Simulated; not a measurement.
**ZnNi (P4/mmm), a sublattice moved along a line**

The calculation used an electronic-structure code, DFT r2SCAN, scalar-relativistic, plane waves, PAW. Cutoff 500 eV, Γ-centred 18×18×14 k-points, Gaussian smearing of 0.15 eV. No spin polarisation. A magnetic state may lie lower. Energies are free energies at this smearing, counted from the undisturbed cell; pressure is positive in compression.

Zero of the scan (as given, not relaxed at this level; it stands at -7.9 GPa, and it needn't be the usual structure):

```
CELL_PARAMETERS angstrom
2.75418 0.00000 0.00000
0.00000 2.75418 0.00000
0.00000 0.00000 3.21400
ATOMIC_POSITIONS crystal
Zn 0.50000 0.50000 0.50000
Ni 0.00000 0.00000 0.00000
```

Every Zn atom is moved by x along the Cartesian unit vector (-0.545, -0.545, -0.636); the cell and all other atoms stay fixed. The cell is metallic on the mesh throughout.

```tsv
x (Å)	ΔE (meV/cell)	force along x on the moved atoms (eV/Å)	pressure (GPa)
-0.1000	27.2	0.55	-7.2
-0.0500	?	0.27	?
0.0000	0.0	0.00	-7.9
0.0750	15.2	-0.41	-7.5
```

Task: Give the withheld values.

Result: ΔE (meV/cell) at x (Å) = -0.0500: 6.7; pressure (GPa) at x (Å) = -0.0500: -7.8.

Cost: 4 of the runs behind this (r2SCAN single point; inputs of 2 atoms) took 39 s to 2.2 min of wall time each, on one thread of Arm Neoverse V1 or Arm Neoverse V2. Launch command: `dft run input.yaml --threads 1 --pin off --max-ram 2560MiB --backend cpu --events-out ev --progress --plain --runs-dir out`. The hosts were shared, and the program was a development build.
